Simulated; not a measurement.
**Rb₂GeF₆ in 6 trial structures**

Rb₂GeF₆ was placed in 6 structures, taken from a database of computed structures, borrowed from other compounds or built from prototypes, and relaxed with PBEsol and then r2SCAN+rVV10, symmetry kept. Energies are static, from a final single point; gaps are the least over its mesh and special points. Computed values for non-magnetic cells; some structures come from databases, others from prototypes and may be hypothetical.

```tsv
start	ends in	volume (Å³/atom)	energy, r2SCAN+rVV10 (meV/atom)	gap, r2SCAN+rVV10 (eV)	shaken (PBEsol)
database cell P-3m1 (9 atoms)	P-3m1	15.08	0	7.30	not tested
K2CoF6 type (No. 139)	Fm-3m	16.40	11	7.36	not tested
Li2ZrF6 type (No. 162)	P-31m	17.62	94	6.92	not tested
Ba2ZnF6 type (No. 139)	I4/mmm	17.19	560	metal	not tested
Nd2SO6 type (No. 121)	I-42m	21.66	454	2.31	not tested
database cell Fm-3m (9 atoms)	Fm-3m	16.40	11	7.36	not tested
```
Energies count from the lowest cell; the last column tells what a randomly displaced small cell does when relaxed without symmetry, which tests only the distortions that fit it.

Of the symmetric cells the lowest is the one started from database cell P-3m1 (9 atoms), which ends in P-3m1 (No. 164), 11 meV an atom below the next (database cell Fm-3m (9 atoms)). Other structures, not tried here, could lie lower.

The start from K2CoF6 type (No. 139) relaxes into the same structure as database cell Fm-3m (9 atoms).

The cells in order of energy (the first three):
- database cell P-3m1 (9 atoms): P-3m1, 15.08 Å³ an atom. Rb has 12 F at 2.92–3.05 Å; Ge has 6 F at 1.81 Å; F has 1 Ge at 1.81 Å and 4 Rb at 2.92–3.05 Å.
- database cell Fm-3m (9 atoms): Fm-3m, 16.40 Å³ an atom. Around Rb lie 12 F at 2.98 Å; around Ge lie 6 F at 1.80 Å; around F lie 1 Ge at 1.80 Å and 4 Rb at 2.98 Å.
- Li2ZrF6 type (No. 162): P-31m, 17.62 Å³ an atom. Around Rb lie 6 F at 2.76 Å; around Ge lie 6 F at 1.81 Å; around F lie 1 Ge at 1.81 Å and 2 Rb at 2.76 Å.

The lowest symmetric cell:
```
Rb Ge F
1.0
     5.77534    0.00000    0.00000
    -2.88767    5.00159    0.00000
     0.00000    0.00000    4.69780
Rb Ge F
2 1 6
Cartesian
  0.0000 3.3344 3.2841
  2.8877 1.6672 1.4137
  0.0000 0.0000 0.0000
  4.4812 0.7472 3.6827
  2.8877 3.5072 3.6827
  1.2942 0.7472 3.6827
  -1.5935 4.2544 1.0151
  0.0000 1.4944 1.0151
  1.5935 4.2544 1.0151
```

Spin-orbit coupling is left out.

Wall-clock times with 9 atoms in the input: r2SCAN+rVV10 single point (6 runs), 8.5 to 35 s each; r2SCAN+rVV10 relaxation (6 runs), 30 s to 4.1 min each; PBEsol relaxation (6 runs), 10 s to 5 min each. They ran on 4 threads of Arm Neoverse V1 or Arm Neoverse V2. Launch command: `dft run input.yaml --threads 4 --pin off --max-ram 4608MiB --backend cpu --events-out ev --progress --plain --runs-dir out`. Each time covers all that its run computed. The hosts were shared with other jobs. The program was a development build.
